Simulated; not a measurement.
Compressing ScS

These are results of an electronic-structure code, DFT PBEsol, scalar-relativistic, plane waves, PAW, not measurements. Settings: 420 eV cutoff, 14×14×14 k-mesh, Gaussian smearing of 0.10 eV, no spin polarisation.

The relaxed crystal:

```xyz
2
Lattice="0.0000 2.5736 2.5736 2.5736 0.0000 2.5736 2.5736 2.5736 0.0000" Properties=species:S:1:pos:R:3 pbc="T T T"
Sc    2.5736    2.5736    2.5736
S     0.0000    0.0000    0.0000
```

Cell and atoms are relaxed at each pressure within the symmetry of the start, at zero temperature, so transitions that lower the symmetry aren't seen. The k-mesh given is that at zero pressure and may differ at others. a, b and c are the lengths of the cell vectors above.

A cell with an odd number of electrons and no spin polarisation is a metal by construction and may be lower with spin.

Pressures computed: -1, 1, 4, 12, 25, 50, 90 GPa.

Question: At which pressure does the cell have a = 3.211, b = 3.211 and c = 3.211 Å?

Answer: About 90 GPa, where V/V0 = 0.687.

Timing: 8 of the runs behind this (inputs of 2 atoms) took 8.9 to 22 s of wall time each (median 13 s), on one thread of Intel Xeon Platinum 8259CL (Skylake/Cascade Lake), where recorded. Among them: PBEsol cell relaxation, 15 s. Some hosts were shared, and the program was a development build.
